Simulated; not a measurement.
Cu2O with nitrogen replacing O: gradients before and after relaxing the atoms

Start: a supercell of Cu2O (cuprite type, Pn-3m) built from a structure deposited in the COD (the entry's cell lengths or inner coordinates differ somewhat from later room-temperature determinations), with all atoms left at the host's positions.

```cif
data_Cu16NO7
_symmetry_space_group_name_H-M 'I-43m'
_symmetry_Int_Tables_number 217
_cell_length_a 8.5200
_cell_length_b 8.5200
_cell_length_c 8.5200
_cell_angle_alpha 90.000
_cell_angle_beta 90.000
_cell_angle_gamma 90.000
loop_
_atom_site_label
_atom_site_type_symbol
_atom_site_symmetry_multiplicity
_atom_site_Wyckoff_symbol
_atom_site_fract_x
_atom_site_fract_y
_atom_site_fract_z
Cu1 Cu 8 c 0.1250 0.1250 0.1250
Cu2 Cu 24 g 0.1250 0.1250 0.6250
N N 2 a 0.0000 0.0000 0.0000
O18 O 6 b 0.0000 0.0000 0.5000
O21 O 8 c 0.2500 0.2500 0.2500
```

One atom of each set is listed; the run and its k-mesh use a cell of 24 atoms with edges of 7.38, 7.38, 7.38 Å.

Method: Kohn–Sham DFT, PBE, plane waves and PAW, scalar-relativistic, 420 eV cutoff, Γ-centred 3×3×3 k-points, Fermi–Dirac smearing 0.01 eV, cell charge -1.

The largest force at the start is 0.81 eV/Å. Relaxing the ions at fixed cell moves them by 0.036 Å at most (atom 1, Cu) and 0.017 Å rms.

| site | moved (Å) | first shell before | first shell after | V_zz before (10²¹ V/m²) | η before |
| --- | --- | --- | --- | --- | --- |
| Cu1 | 0.036 | 1 N at 1.84 Å, 1 O at 1.84 Å, angle 180° | 1 N at 1.81 Å, 1 O at 1.86 Å, angle 180° | -7.09 | 0.00 |
| Cu2 | 0.007 | 2 O at 1.84 Å, angle 180° | 2 O at 1.85 Å, angle 180° | -5.82 | 0.26 |
| N | 0.000 | 4 Cu at 1.84 Å | 4 Cu at 1.81 Å | 0.00 | – |
| O18 | 0.000 | 4 Cu at 1.84 Å | 4 Cu at 1.85 Å | -0.77 | 0.00 |
| O21 | 0.016 | 4 Cu at 1.84 Å | 4 Cu at 1.85–1.86 Å | -1.29 | 0.00 |

Q: How do the gradients change?

A: 

```tsv
site	V_zz after	η after	change of V_zz
Cu1	-6.97	0.00	+0.12
Cu2	-5.78	0.26	+0.04
N	0.00	–	0.00
O18	-0.85	0.00	-0.08
O21	-1.24	0.00	+0.05
```

The largest change of V_zz is on Cu1, from -7.09 to -6.97. In per cent, |V_zz| changes by -2 to -1 on Cu, -4 to +10 on O (all sites that start above 0.5).

The defect repeats with the cell of 24 atoms, so it feels its images: sites between two images don't show the values beside a lone defect, and zeros or small values of η there can come from the images' arrangement. Cu carries a gradient in the pure host already, so the values there aren't the defect's effect alone. A uniform background compensates the cell's charge. Semilocal functionals underestimate gradients at Cu(I) with two or three neighbours, in Cu₂O by a fifth to nearly a half. With a gap of 0.5 eV on this mesh, small gradients can still move by 0.1 × 10²¹ V/m² or more as the k-mesh gets denser.
Before: The neighbours have not yet relaxed around the defect (largest force 0.81 eV/Å), so a real crystal will differ.
After: The relaxation keeps the site symmetry -43m of the start, so the impurity can't leave its site; a start off the site could end lower.

Of two timed runs behind this (inputs of 24 atoms), the shorter took 55 s of wall time and the longer 2 min, on one thread of Arm Neoverse V2. Launch command: `dft run input.yaml --threads 1 --pin off --max-ram 3072MiB --backend cpu --events-out ev --progress --plain --runs-dir out`. The machines were shared with other jobs. The program was a development build.
